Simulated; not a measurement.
# A run on MnPt$_{3}$ that went wrong

Someone meant to compute MnPt$_{3}$ with PBE, plane waves and PAW and wrote this input.

```yaml
crystal:
  lattice:
    - [3.897, 0.0, 0.0]
    - [0.0, 3.897, 0.0]
    - [0.0, 0.0, 3.897]
  atoms:
    - { symbol: Mn, position: [0.0, 0.0, 0.0], spin: 4.13 }
    - { symbol: Pt, position: [0.0, 0.5, 0.5], spin: 0.17 }
    - { symbol: Pt, position: [0.5, 0.0, 0.5], spin: 0.17 }
    - { symbol: Pt, position: [0.5, 0.5, 0.0], spin: 0.17 }
basis:
  ecutwfc: 130
kpoints:
  mp_grid: { grid: [12, 12, 12] }
hamiltonian:
  xc: pbe
scf:
  occupations: { method: gaussian, width: 0.1 }
  max_iter: 79
output:
  forces: true
  stress: true
  eigenvalues: true
  populations: true
magnetization:
  spin_polarized: true
```

Command:

```bash
dft run input.yaml --threads 1 --pin off --max-ram 2560MiB --backend cpu --events-out ev --progress --plain --runs-dir out
```

The program printed (HF is the Harris–Foulkes energy, dr2 the density residual in eV):

```text
Symmetry: 48 space group operations
Space group: Pm-3m (ITA 221), of the structure as read, at distance tolerance 3.9e-5 Å
k-points: 84 of 1728
Initial density: superposition of atomic densities
Starting moments: Σ|m| = 4.64 μB on 4 of 4 sites
SCF iter   1: HF=-41266.733365 eV  Δρ=4.78e-1 (↑4.78e-1 ↓3.11e-1) dr2=2.33e2  dr2_m=1.80e1  M=0.314 μB ∫|m|=0.382 μB
spin=Collinear: Kerker preconditioning applied to the charge; magnetization (m = ρ↑ − ρ↓) channel mixes plain (no charge-response kernel on spin).
SCF iter   2: HF=-41168.216700 eV  Δρ=3.30e-1 (↑3.30e-1 ↓2.37e-1) dr2=1.28e2  dr2_m=8.27e0  M=0.370 μB ∫|m|=0.470 μB
SCF iter   3: HF=-41086.478159 eV  Δρ=7.83e-2 (↑5.15e-2 ↓7.83e-2) dr2=1.39e1  dr2_m=1.45e-1  M=0.054 μB ∫|m|=0.114 μB
SCF iter   4: HF=-41089.994837 eV  Δρ=4.56e-2 (↑2.81e-2 ↓4.56e-2) dr2=2.15e0  dr2_m=6.87e-2  M=-0.012 μB ∫|m|=0.026 μB
   ...
SCF iter  13: HF=-41093.414170 eV  Δρ=4.79e-6 (↑4.53e-6 ↓4.79e-6) dr2=4.22e-8  dr2_m=1.28e-10  M=-0.000 μB ∫|m|=0.000 μB
SCF iter  14: HF=-41093.414171 eV  Δρ=1.09e-6 (↑1.05e-6 ↓1.09e-6) dr2=3.30e-9  dr2_m=2.43e-12  M=0.000 μB ∫|m|=0.000 μB
SCF iter  15: F=-41093.414171 eV  HF=-41093.414171 eV  Δρ=6.58e-7 (↑6.27e-7 ↓6.58e-7) dr2=1.26e-9  dr2_m=6.21e-13  M=0.000 μB ∫|m|=0.000 μB
SCF 1 converged in 15 iterations: F = -41093.414171 eV  dr2 = 1.26e-9
WARN: the starting moments were not kept: the SCF closed with an absolute magnetisation of 5.4e-7 μB, where they sum to 4.64 μB in size (4 sites). That is at most 0.1 of that sum. Measured as dr2_m measures the in/out step, that magnetisation stands 6.1e-14 eV from none, at or under the dr2_threshold of 1.0e-7 eV: it is no larger than a step whose dr2_m would equal this threshold. The system may hold no moment …
SCF converged after 15 iterations
Magnetization: 0.0000 μB (34.5000 up, 34.5000 down)
Absolute magnetization: 0.0000 μB (∫|ρ↑−ρ↓|, with the PAW one-centre terms)
Per-site moments (μB) at R_I (Å): [(2.7544e-7, 1.1366), (-3.4605e-8, 1.1366), (-3.4605e-8, 1.1366), (-3.4605e-8, 1.1366)]
Free energy (F): -41093.414171 eV
E sigma→0 (E₀):  -41093.409299 eV
Entropy (-TS):   -0.009743 eV (-2.436 meV/atom)
Fermi energy:    25.249322 eV
--- Forces (eV/Å), atoms counted from 1 ---
  atom   1  Mn    -0.00000000    -0.00000000    -0.00000000
  atom   2  Pt     0.00000000    -0.00000000     0.00000000
  atom   3  Pt     0.00000000    -0.00000000     0.00000000
  atom   4  Pt     0.00000000    -0.00000000     0.00000000
--- Stress (GPa, compression-positive) ---
      -68.445361      -0.000000       0.000000
        0.000000     -68.445361       0.000000
        0.000000       0.000000     -68.445361
  P = ⅓ Tr σ = -68.4454 GPa (-684.454 kbar)
```

**Question.** What is the cause?
A. Lattice vectors in bohr read as angstrom
B. Spin-orbit coupling without non-collinear spin
C. A functional's name that the program doesn't know
D. A cutoff far under the potentials' need
E. Starting moments without spin polarisation

**Answer.** D. The plane waves can't represent the pseudo-wavefunctions. The cure is the recommended cutoff.

Fix (which also takes the iteration limit and starting moments of the reference run):

```diff
 crystal:
   atoms:
-    - { symbol: Pt, position: [0.0, 0.5, 0.5], spin: 0.17 }
-    - { symbol: Pt, position: [0.5, 0.0, 0.5], spin: 0.17 }
-    - { symbol: Pt, position: [0.5, 0.5, 0.0], spin: 0.17 }
+    - { symbol: Pt, position: [0.0, 0.5, 0.5], spin: 0.14 }
+    - { symbol: Pt, position: [0.5, 0.0, 0.5], spin: 0.14 }
+    - { symbol: Pt, position: [0.5, 0.5, 0.0], spin: 0.14 }
 basis:
-  ecutwfc: 130
+  ecutwfc: 420
 scf:
-  max_iter: 79
```

Result of the mended run: a pressure of 5.26 GPa, no gap, site moments (μB) Mn +3.76, Pt +0.15 (×3). The faulty run's energy lay 93.96 eV per atom higher. The faulty run also carried warnings: seeded moment not kept.

Time of the mended run: 40 s on 1 thread of Arm Neoverse V1 (shared host), peak memory 0.58 GiB.